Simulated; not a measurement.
NaNbS2: reading a single point

```
S Nb Na
1.0
     1.70361    2.95074    0.00000
    -1.70361    2.95074    0.00000
     0.00000    0.00000   14.69780
S Nb Na
4 2 2
Direct
  0.33330 0.33340 0.14200
  0.66660 0.66670 0.64200
  0.33330 0.33340 0.35800
  0.66670 0.66670 0.85800
  0.00000 0.00000 0.25000
  0.00000 0.00000 0.75000
  0.00000 0.00000 0.00000
  0.00000 0.00000 0.50000
```

Method: r2SCAN, no spin polarisation; PAW, plane waves to 500 eV, 9×9×2 Γ-centred mesh, fermi-dirac occupations (width 0.1 eV), atoms fixed.

Task: What is the formation energy?

Result: -1.42 eV an atom against the elements' usual phases (free molecules for gases, crystals otherwise, with no correction for O₂ or N₂), so it is bound against them; other compounds may still compete. Relaxing would lower it.

Task: Where is the largest force?

Result: The largest is on S4 (and as large on other atoms): 0.23 eV/Å, components (0.00, 0.00, -0.23). It makes 51° with the line to a nearest neighbour, Nb6 at 2.53 Å.

Task: How is the charge shared?

Result: Bader charges in e: Na +0.85, Nb +1.53, S -1.19. In the mean Nb gives up most and S takes most.

Task: Is the cell too large or too small?

Result: The pressure is -2.7 GPa (compression positive), so with the atoms held at these fractions the cell would first shrink. The principal stresses -6.1, -1.0, -1.0 GPa differ, so its shape would change too.

Task: Is there a gap, and of what kind?

Result: The gap is 0.79 eV, indirect (the least direct gap found is 1.47 eV). A semilocal functional usually gives too small a gap.

Task: What is the character of the valence top and the conduction bottom?

Result: Within 0.7 eV of the edges, the states project mainly on Nb d (80 %) and S p (14 %) below the gap and on Nb d (56 %), S p (17 %) and Na s (15 %) above it.

Task: Describe some of the short contacts.

Result: S–Nb at 2.53 Å: least valence density 0.46 e/Å³ and ELF 0.29 there. S–Na at 2.87 Å: least valence density 0.08 e/Å³ and ELF 0.02 there, a closed-shell (ionic or weak) contact. Both are smooth PAW fields, read partly inside the augmentation spheres.

Origin: a database entry at a rescaled volume.

The run behind this (8 atoms in its input) took 51 s on one thread (processor not recorded). The program was a development build.
